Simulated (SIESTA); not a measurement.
# CuWO4 (P-1) in SIESTA: further runs, part 2 of 2

SIESTA 5.4.2. Earlier steps stand in the parts before.

### 3 Single point, LDA, 10.58 Å³/atom

Contents of CuWO4.fdf:

```
SystemName                      CuWO4
SystemLabel                     CuWO4
NumberOfSpecies                 3
NumberOfAtoms                   12
%block ChemicalSpeciesLabel
  1  74 W
  2  29 Cu
  3   8 O
%endblock ChemicalSpeciesLabel

LatticeConstant                 1.0 Ang
%block LatticeVectors
     4.6329273544     0.0000000000     0.0000000000
     0.2046803770     4.8033735447     0.0000000000
     0.7216522104     0.1329542871     5.7029087940
%endblock LatticeVectors
AtomicCoordinatesFormat         Fractional
%block AtomicCoordinatesAndAtomicSpecies
     0.9834000000     0.2670000000     0.8255000000  1  W
     0.0166000000     0.7330000000     0.1745000000  1  W
     0.5038000000     0.2362000000     0.3379000000  2  Cu
     0.4962000000     0.7638000000     0.6621000000  2  Cu
     0.2155000000     0.0512000000     0.0964000000  3  O
     0.7845000000     0.9488000000     0.9036000000  3  O
     0.2707000000     0.0956000000     0.6141000000  3  O
     0.7293000000     0.9044000000     0.3859000000  3  O
     0.7757000000     0.4324000000     0.1231000000  3  O
     0.2243000000     0.5676000000     0.8769000000  3  O
     0.7519000000     0.4171000000     0.6444000000  3  O
     0.2481000000     0.5829000000     0.3556000000  3  O
%endblock AtomicCoordinatesAndAtomicSpecies

%block kgrid.MonkhorstPack
    4   0   0  0.0
    0   4   0  0.0
    0   0   4  0.0
%endblock kgrid.MonkhorstPack
XC.Functional                   LDA
XC.Authors                      PW92
PAO.BasisSize                   DZP
PAO.EnergyShift                 0.003 Ry
Mesh.Cutoff                     800 Ry
OccupationFunction              FD
ElectronicTemperature           0.05 eV
MaxSCFIterations                120
SCF.MustConverge                false
SCF.Mixer.Method                Pulay
SCF.Mixer.Weight                0.25
SCF.Mixer.History               8
SCF.DM.Tolerance                5.0e-05
SCF.H.Tolerance                 1.0e-03 eV
WriteForces                     true
Charge.Mulliken                 end
%block PAO.Basis
  W 5
  n=5 0 2
    3.045 0.000
  n=6 0 2
    7.565 0.000
  n=5 1 2
    3.655 0.000
  n=6 1 1
    7.565
  n=5 2 2
    6.615 0.000
  Cu 5
  n=3 0 2
    2.379 0.000
  n=4 0 2
    7.181 0.000
  n=3 1 2
    2.662 0.000
  n=4 1 1
    7.181
  n=3 2 2
    4.908 0.000
%endblock PAO.Basis
```

Potentials or basis: PseudoDojo 0.4 standard (LDA files), DZP (energy shift 0.003 Ry; two zetas on semicore shells).

Command:

```bash
siesta < CuWO4.fdf > CuWO4.out 2>&1
```

Run time: 3 min. Hardware: 1 thread of Arm Neoverse V2, shared host; peak memory 0.65 GiB.

The run converged. Its results:

| Item | Value |
| --- | --- |
| Free energy | -18032.4884 eV |
| Pressure | 11.0 GPa |
| Largest force | 4.155 eV/Å |
| Band gap on the k mesh | none (metal or under the smearing width) |

Caveat: short orbitals over semicore shells can move pressures by several GPa; the basis of atomic orbitals isn't converged, which shifts pressures, moduli and gaps; the run has no spin polarisation; semilocal functionals often make such compounds metallic where correlation or magnetic order opens a gap, which also shifts bond lengths; forces of over 1 eV/Å show positions far from the minimum, so gaps and moduli don't describe the material at rest.

### 4 Single point, LDA, 10.80 Å³/atom

CuWO4.fdf, as its differences from that of step 3:

```diff
@@ -12,5 +12,5 @@
 %block LatticeVectors
-     4.6329273544     0.0000000000     0.0000000000
-     0.2046803770     4.8033735447     0.0000000000
-     0.7216522104     0.1329542871     5.7029087940
+     4.6648795872     0.0000000000     0.0000000000
+     0.2060920104     4.8365013056     0.0000000000
+     0.7266292795     0.1338712422     5.7422404423
 %endblock LatticeVectors
```

Command:

```bash
siesta CuWO4.fdf > CuWO4.out 2>&1
```

It took 2.9 min on 1 thread of Arm Neoverse V2, shared host; peak memory 0.64 GiB.

Results (log left out):

| Property | Result |
| --- | --- |
| Free energy | -18032.6210 eV |
| Pressure | 5.2 GPa |
| Largest force | 3.463 eV/Å |
| Band gap on the k mesh | none (metal or under the smearing width) |

Caveat: short orbitals over semicore shells can move pressures by several GPa; the basis of atomic orbitals isn't converged, which shifts pressures, moduli and gaps; the run has no spin polarisation; semilocal functionals often make such compounds metallic where correlation or magnetic order opens a gap, which also shifts bond lengths; forces of over 1 eV/Å show positions far from the minimum, so gaps and moduli don't describe the material at rest.

### 5 Single point, LDA, 11.02 Å³/atom

CuWO4.fdf, as its differences from that of step 4:

```diff
@@ -12,5 +12,5 @@
 %block LatticeVectors
-     4.6648795872     0.0000000000     0.0000000000
-     0.2060920104     4.8365013056     0.0000000000
-     0.7266292795     0.1338712422     5.7422404423
+     4.6964000000     0.0000000000     0.0000000000
+     0.2074845662     4.8691813598     0.0000000000
+     0.7315390857     0.1347758051     5.7810405412
 %endblock LatticeVectors
```

Command:

```bash
siesta CuWO4.fdf > CuWO4.out 2>&1
```

Run time: 2.9 min. Hardware: 1 thread of Arm Neoverse V2, shared host; peak memory 0.63 GiB.

Results (log left out):

```yaml
Free_energy: -18032.6627 eV
Pressure: 0.0 GPa
Largest_force: 3.102 eV/Å
Band_gap_on_the_k_mesh: none (metal or under the smearing width)
```

Caveat: short orbitals over semicore shells can move pressures by several GPa; the basis of atomic orbitals isn't converged, which shifts pressures, moduli and gaps; the run has no spin polarisation; semilocal functionals often make such compounds metallic where correlation or magnetic order opens a gap, which also shifts bond lengths; forces of over 1 eV/Å show positions far from the minimum, so gaps and moduli don't describe the material at rest.

### 6 Single point, LDA, 11.24 Å³/atom

CuWO4.fdf, as its differences from that of step 5:

```diff
@@ -12,5 +12,5 @@
 %block LatticeVectors
-     4.6964000000     0.0000000000     0.0000000000
-     0.2074845662     4.8691813598     0.0000000000
-     0.7315390857     0.1347758051     5.7810405412
+     4.7275028932     0.0000000000     0.0000000000
+     0.2088586762     4.9014285337     0.0000000000
+     0.7363838566     0.1356683861     5.8193266937
 %endblock LatticeVectors
```

Potentials or basis: PseudoDojo 0.4 standard (LDA files), DZP (energy shift 0.003 Ry; two zetas on semicore shells).

Command:

```bash
siesta CuWO4.fdf > CuWO4.out 2>&1
```

Run time: 2.9 min. Hardware: 1 thread of Arm Neoverse V2, shared host; peak memory 0.62 GiB.

It converged, with:

```
Free energy            : -18032.6228 eV
Pressure               : -4.7 GPa
Largest force          : 2.914 eV/Å
Band gap on the k mesh : none (metal or under the smearing width)
```

Caveat: short orbitals over semicore shells can move pressures by several GPa; the basis of atomic orbitals isn't converged, which shifts pressures, moduli and gaps; the run has no spin polarisation; semilocal functionals often make such compounds metallic where correlation or magnetic order opens a gap, which also shifts bond lengths; forces of over 1 eV/Å show positions far from the minimum, so gaps and moduli don't describe the material at rest.

### 7 Single point, LDA, 11.46 Å³/atom

CuWO4.fdf, as its differences from that of step 6:

```diff
@@ -12,5 +12,5 @@
 %block LatticeVectors
-     4.7275028932     0.0000000000     0.0000000000
-     0.2088586762     4.9014285337     0.0000000000
-     0.7363838566     0.1356683861     5.8193266937
+     4.7582018241     0.0000000000     0.0000000000
+     0.2102149394     4.9332568836     0.0000000000
+     0.7411657039     0.1365493743     5.8571155882
 %endblock LatticeVectors
```

Command:

```bash
siesta < CuWO4.fdf > CuWO4.out 2>&1
```

It took 3.2 min on 1 thread of Arm Neoverse V2, shared host; peak memory 0.66 GiB.

It converged, with:

```
Free energy            : -18032.5101 eV
Pressure               : -8.9 GPa
Largest force          : 2.752 eV/Å
Band gap on the k mesh : none (metal or under the smearing width)
```

Caveat: short orbitals over semicore shells can move pressures by several GPa; the basis of atomic orbitals isn't converged, which shifts pressures, moduli and gaps; the run has no spin polarisation; semilocal functionals often make such compounds metallic where correlation or magnetic order opens a gap, which also shifts bond lengths; forces of over 1 eV/Å show positions far from the minimum, so gaps and moduli don't describe the material at rest.

### 8 Single point, LDA, 11.68 Å³/atom

CuWO4.fdf, as its differences from that of step 7:

```diff
@@ -12,5 +12,5 @@
 %block LatticeVectors
-     4.7582018241     0.0000000000     0.0000000000
-     0.2102149394     4.9332568836     0.0000000000
-     0.7411657039     0.1365493743     5.8571155882
+     4.7885096592     0.0000000000     0.0000000000
+     0.2115539242     4.9646797492     0.0000000000
+     0.7458866319     0.1374191390     5.8944230628
 %endblock LatticeVectors
```

Command:

```bash
siesta < CuWO4.fdf > CuWO4.out 2>&1
```

Run time: 3.1 min. Hardware: 1 thread of Arm Neoverse V2, shared host; peak memory 0.69 GiB.

It converged, with:

```
Free energy            : -18032.3321 eV
Pressure               : -12.6 GPa
Largest force          : 2.612 eV/Å
Band gap on the k mesh : none (metal or under the smearing width)
```

Caveat: short orbitals over semicore shells can move pressures by several GPa; the basis of atomic orbitals isn't converged, which shifts pressures, moduli and gaps; the run has no spin polarisation; semilocal functionals often make such compounds metallic where correlation or magnetic order opens a gap, which also shifts bond lengths; forces of over 1 eV/Å show positions far from the minimum, so gaps and moduli don't describe the material at rest.

### 9 Equation of state, LDA

Potentials or basis: PseudoDojo 0.4 standard (LDA files), DZP (energy shift 0.003 Ry; two zetas on semicore shells).

This step only gathers the single runs of the series.

What came out:

```yaml
Equilibrium_volume: 11.01 Å³/atom
Bulk_modulus_at_fixed_shape_and_positions: 247 GPa
Pressure_derivative_of_the_bulk_modulus: 4.5
```

Energy against volume, from the lowest point:
```
volume (Å³/atom)  energy (meV/atom)
          10.356              34.03
          10.576              14.52
          10.796               3.47
          11.017               0.00
          11.237               3.32
          11.457              12.72
          11.678              27.55
```

Caveat: short orbitals over semicore shells can move pressures by several GPa; the cell was scaled at fixed shape and fractional positions, which overstates the stiffness of a crystal with free parameters, most of all of layers and chains; the basis of atomic orbitals isn't converged, which shifts pressures, moduli and gaps; the run has no spin polarisation. The run has no spin-orbit coupling, so splittings on W are missing.

### 10 For comparison

An earlier run on the cell as given: functional PBE; potentials or basis PseudoDojo 0.4 standard (PBE files); basis DZP (energy shift 0.003 Ry; two zetas on semicore shells); grid cutoff 800 Ry; energy shift 0.003 Ry; k mesh 6 × 6 × 5; occupations fermi-dirac, width 0.05 eV; no spin polarisation.

- Pressure: 14.0 GPa
- Largest force: 3.237 eV/Å
- Band gap on the k mesh: none (metal or under the smearing width)
- Hirshfeld charges: W +0.68; Cu +0.57; O -0.32, -0.31, -0.29 e
- Voronoi charges: W +0.78; Cu +0.64; O -0.37, -0.38, -0.35, -0.33 e
